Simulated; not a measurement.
## CsCaF$_{3}$: from a migration barrier to a jump rate

Computed with DFT PBE, scalar-relativistic, plane waves, PAW. Settings: plane waves to 420 eV, k-mesh 4×4×4 (Γ-centred), Gaussian smearing 0.05 eV. No spin polarisation.

In a supercell of 20 sites an atom of F jumps into a neighbouring F vacancy, a = 3.24 Å from site to site in the perfect crystal, with a cell charge of +1 (uniform background, no finite-size correction). The half-way point, relaxed in its symmetry, lies 0.528 eV above the relaxed vacancy. Take it as the barrier; the order of the saddle wasn't checked, and the cell is small.

Question: With an assumed attempt frequency of 10¹³ s⁻¹, how often does the jump happen, and how fast does the vacancy diffuse?

Answer: Transition-state theory gives Γ = ν exp(−E/k_BT), and one such jump direction contributes Γa²/6 to the vacancy's diffusion coefficient averaged over directions:

```csv
T (K),E/k_BT,Γ (1/s),Γa²/6 (cm²/s)
300,20.4,1.4 × 10^4,2.4 × 10^-12
600,10.2,3.7 × 10^8,6.4 × 10^-8
1000,6.1,2.2 × 10^10,3.8 × 10^-6
1500,4.1,1.7 × 10^11,2.9 × 10^-5
```

The rate reaches one jump a second at T = E/(k_B ln 10¹³) = 205 K. The number of equivalent jumps multiplies D if they link up through the crystal; a hop between two sites alone gives no long-range diffusion, which then waits on a higher barrier. In either case the atoms' own diffusion carries the vacancy concentration and a correlation factor besides. Rows above the melting point are formal, and so are rows where E/k_BT falls under about 3, since the theory needs rare jumps.

Question: How much does an error of 0.1 eV in the barrier matter?

Answer: It multiplies the rate by exp(0.1 eV/k_BT): 48 at 300 K and 3.2 at 1000 K, more than the usual doubt about ν at low temperature.

Cost: 2 runs of about 11 core-minutes in all, on Arm Neoverse V2 (shared hosts).